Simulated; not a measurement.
Input, command and steps of a relaxation.

```yaml
crystal:
  lattice:
    - [6.6577523933, 0.0010937905, 0.0]
    - [-0.0049436526, 6.5069339683, 0.0]
    - [0.0, 0.0, 3.2352823582]
  atoms:
    - { symbol: Hf, position: [0.4905040362, 0.5092882195, 0.0] }
    - { symbol: Hf, position: [0.4905056353, 0.0036168395, 0.0] }
    - { symbol: Hf, position: [-0.0094622969, 0.5104586985, 0.0] }
    - { symbol: Hf, position: [-0.0094996926, 0.002434105, 0.0] }
    - { symbol: Ru, position: [0.2556690379, 0.2562939681, 0.5] }
    - { symbol: Ru, position: [0.2388290415, 0.7564157795, 0.5] }
    - { symbol: Ru, position: [0.725253063, 0.2565953223, 0.5] }
    - { symbol: Ru, position: [0.7422249684, 0.7564191173, 0.5] }
    - { symbol: H, position: [-0.009557986, 0.2562343658, 0.5] }
basis:
  ecutwfc: 420
kpoints:
  mp_grid: { grid: [6, 6, 10] }
hamiltonian:
  xc: pbe
scf:
  occupations: { method: gaussian, width: 0.1 }
output:
  forces: true
  stress: true
  eigenvalues: true
relax:
  adjacent_minimum: "off"
  f_tol: 0.025
  max_steps: 70
  cell: { stress_tol: 0.12 }
```

```bash
dft run input.yaml --threads 2 --pin off --max-ram 5120MiB --backend cpu --events-out ev --progress --plain --runs-dir out
```

Level of theory: DFT PBE, scalar-relativistic, plane waves, PAW.

Of 4 frames 3 are shown, positions in Å and forces in eV/Å; the SCF threshold varies from step to step. Steps run on the plane waves of an earlier cell, with a Pulay correction in the pressure. The basis is chosen afresh for the last frame, the zero of the energies, and at times for earlier ones too; energy and pressure can step there, also at an unchanged geometry. Where two frames share a geometry here, they differ by under 2 meV/atom and 0.3 GPa. The mark taken_back stands on steps that the optimiser undid.

```xyz
9
Lattice="6.6578 0.0011 0.0000 -0.0049 6.5069 0.0000 0.0000 0.0000 3.2353" Properties=species:S:1:pos:R:3:forces:R:3 pbc="T T T" step=1 free_energy_over_end_meV_per_atom=0.14 pressure_GPa=-0.07
Hf    3.2631    3.3144    0.0000   -0.0011   -0.0569    0.0000
Hf    3.2656    0.0241    0.0000    0.0013    0.0556    0.0000
Hf   -0.0655    3.3215    0.0000   -0.0027   -0.0358    0.0000
Hf   -0.0633    0.0158    0.0000    0.0003    0.0326    0.0000
Ru    1.7009    1.6680    1.6176   -0.0070    0.0038    0.0000
Ru    1.5863    4.9222    1.6176    0.0054    0.0000    0.0000
Ru    4.8273    1.6704    1.6176    0.0100   -0.0048    0.0000
Ru    4.9378    4.9228    1.6176   -0.0076    0.0036    0.0000
H    -0.0649    1.6673    1.6176    0.0013    0.0017    0.0000
9
Lattice="6.6134 0.0032 0.0000 -0.0028 6.4724 0.0000 0.0000 0.0000 3.2737" Properties=species:S:1:pos:R:3:forces:R:3 pbc="T T T" step=2 free_energy_over_end_meV_per_atom=2.09 pressure_GPa=0.03 taken_back
Hf    3.2432    3.2860    0.0000   -0.0109    0.2570    0.0000
Hf    3.2434    0.0366    0.0000    0.0022   -0.2561    0.0000
Hf   -0.0656    3.2924    0.0000    0.0131    0.2308    0.0000
Hf   -0.0621    0.0266    0.0000   -0.0036   -0.2285    0.0000
Ru    1.6961    1.6612    1.6369   -0.0946   -0.0042    0.0000
Ru    1.5784    4.8957    1.6369    0.0088    0.0087    0.0000
Ru    4.7907    1.6613    1.6369    0.0899    0.0062    0.0000
Ru    4.9045    4.8997    1.6369   -0.0054   -0.0144    0.0000
H    -0.0633    1.6591    1.6369    0.0006    0.0006    0.0000
9
Lattice="6.6461 0.0019 0.0000 -0.0042 6.5013 0.0000 0.0000 0.0000 3.2435" Properties=species:S:1:pos:R:3:forces:R:3 pbc="T T T" step=4 free_energy_over_end_meV_per_atom=0.00 pressure_GPa=-0.05
Hf    3.2579    3.3093    0.0000   -0.0019    0.0035    0.0000
Hf    3.2599    0.0269    0.0000    0.0009   -0.0043    0.0000
Hf   -0.0653    3.3173    0.0000   -0.0001    0.0007    0.0000
Hf   -0.0631    0.0169    0.0000   -0.0002   -0.0017    0.0000
Ru    1.6988    1.6671    1.6217   -0.0152    0.0021    0.0000
Ru    1.5849    4.9180    1.6217    0.0013    0.0011    0.0000
Ru    4.8186    1.6691    1.6217    0.0164   -0.0025    0.0000
Ru    4.9287    4.9193    1.6217   -0.0019    0.0002    0.0000
H    -0.0644    1.6664    1.6217    0.0008    0.0009    0.0000
```

The run took 11 min on 2 threads of Intel(R) Xeon(R) Processor @ 2.50GHz (Skylake/Cascade Lake), with other jobs on the host, peak memory 1.4 GiB.

Spin–orbit coupling is left out, which can shift energies with elements as heavy as these.